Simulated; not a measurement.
Starting structure of a cell relaxation (symmetry kept):

```
Y Cu
1.0
     5.00500    0.00000    0.00000
    -2.50250    4.33446    0.00000
     0.00000    0.00000    4.09700
Y Cu
1 5
Direct
  0.00000 0.00000 0.00000
  0.50000 0.00000 0.50000
  0.50000 0.50000 0.50000
  0.00000 0.50000 0.50000
  0.33333 0.66667 0.00000
  0.66667 0.33333 0.00000
```

Level of theory: DFT PBE, scalar-relativistic, plane waves, PAW.

Settings: cutoff 420 eV, Γ-centred mesh 9×9×10 on the computed 6-atom cell, Gaussian smearing of 0.10 eV; no spin polarisation.

What does it relax to?

The volume goes up by 0.23 Å³/atom to 15.05 Å³/atom, and the energy falls by 1.7 meV/atom. Final structure:
```xyz
6
Lattice="5.0536 0.0000 0.0000 -2.5268 4.3765 0.0000 0.0000 0.0000 4.0815" Properties=species:S:1:pos:R:3 pbc="T T T"
Y     0.0000    0.0000    0.0000
Cu    2.5268    0.0000    2.0408
Cu    1.2634    2.1883    2.0408
Cu   -1.2634    2.1883    2.0408
Cu    0.0000    2.9177    0.0000
Cu    2.5268    1.4588    0.0000
```

Cost: 1 run of about 1.2 core-minutes, on Intel Xeon 6975P-C (Granite Rapids) (shared hosts).